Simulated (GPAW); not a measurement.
Runs of GPAW 26.7.0 on AlAs. The structure is cubic, space group F-43m (No. 216). Conventional cell: a = 5.661 Å, b = 5.661 Å, c = 5.661 Å, α = 90.00°, β = 90.00°, γ = 90.00°. As (site symmetry -43m) has 4 Al at 2.45 Å as nearest neighbours. Around Al (site symmetry -43m) lie 4 As at 2.45 Å. 

```csv
task,level,potentials or basis,spin,k mesh,cutoff (eV),smearing,eigensolver,maxiter,band path,band points,spin axis theta (degrees),grid spacing,mesh quality,gap on the mesh (eV),pressure (GPa),V0 of scaled cells (Å³/atom),B0 (GPa)
band structure,TPSS,"GPAW PAW data sets (gpaw-data 1.2.1), pw","SOC, no magnetisation",8 × 8 × 8,600,fermi-dirac 0.05 eV,davidson,150,"GXWKGLUWLK,UX",80,90,-,not flagged,1.38,2.1,-,-
equation of state,LDA,"the program's PAW data sets (release 1.2.1) made for this functional, pw",off,8 × 8 × 8,600,fermi-dirac 0.05 eV,-,150,-,-,-,-,not flagged,-,-,22.38,(a)
band structure,C09-vdW,"GPAW PAW data sets (gpaw-data 1.2.1), pw","SOC, no magnetisation",8 × 8 × 8,600,fermi-dirac 0.05 eV,-,150,"GXWKGLUWLK,UX",100,90,-,not flagged,1.27,-,-,-
single point,PBE,"GPAW PAW data sets (gpaw-data 1.2.1), pw",off,7 × 7 × 7,450,fermi-dirac 0.05 eV,-,120,-,-,-,-,not flagged,1.54,2.9,-,-
single point,PBE0-1/3,"GPAW PAW data sets (gpaw-data 1.2.1), pw",off,4 × 4 × 4,450,fermi-dirac 0.05 eV,-,60,-,-,-,-,coarse,3.24,-,-,-
dielectric tensor,PBE,"GPAW PAW data sets (gpaw-data 1.2.1), pw",off,7 × 7 × 7,450,fermi-dirac 0.001 eV,-,150,-,-,-,-,not flagged,1.54,-,-,-
equation of state,PBE,"GPAW PAW data sets (gpaw-data 1.2.1), fd",off,8 × 8 × 8,-,fermi-dirac 0.05 eV,-,150,-,-,-,0.16 Å,not flagged,-,-,23.60,66
band structure,vdW-DF2,"GPAW PAW data sets (gpaw-data 1.2.1), pw","SOC, no magnetisation",8 × 8 × 8,600,fermi-dirac 0.05 eV,-,150,"GXWKGLUWLK,UX",100,0,-,not flagged,1.61,-,-,-
band structure,TASK,"GPAW PAW data sets (gpaw-data 1.2.1), pw","SOC, no magnetisation",8 × 8 × 8,600,fermi-dirac 0.05 eV,-,150,"GXWKGLUWLK,UX",60,54.7,-,not flagged,(b),4.6,-,-
equation of state,BP86,"PAW data sets generated in the run's folder for this functional, pw",off,8 × 8 × 8,600,fermi-dirac 0.05 eV,-,150,-,-,-,-,not flagged,-,-,23.67,67
equation of state,WC,"PAW data sets generated in the run's folder for this functional, pw",off,8 × 8 × 8,600,fermi-dirac 0.05 eV,-,150,-,-,-,-,not flagged,-,-,22.93,73
```

Alike in all rows: cell as given.

Q: Fill in the values left out.

A: (a) 76; (b) 2.33.

Caveats: some runs use coarse meshes; the PAW data sets were made with another functional, which shifts forces and pressure a little (some runs); spin-orbit coupling was added after a scalar SCF, so levels and gaps hold it while energy, forces, pressure and moments don't (some runs); this program's spin-orbit splittings come out too wide for heavy elements (some runs); the cutoff is short for stress and forces, so pressures can be off by a GPa or more (some runs); an odd mesh through Γ misses points on the zone boundary, where band edges often lie (some runs); exact exchange converges slowly with the k mesh, and this mesh is small (some runs); the long-wavelength limit can be off by a per cent or two (some runs).

A k mesh can miss the band edges, and rows without SOC leave out spin-orbit coupling on As.

Cost: 11 timed runs behind this (inputs of 2 atoms) took 3.6 s to 11 min of wall time each (median 67 s), on one thread of various AMD EPYC, Arm Neoverse and Intel Xeon processors. Among them: PBE single point, 3.6 s; WC equation of state, 38 s; TASK band structure, 50 s; LDA equation of state, 67 s; PBE equation of state, 87 s; PBE0-1/3 single point, 11 min. This isn't a like-for-like benchmark. The hosts were shared with other jobs, which can slow a run.
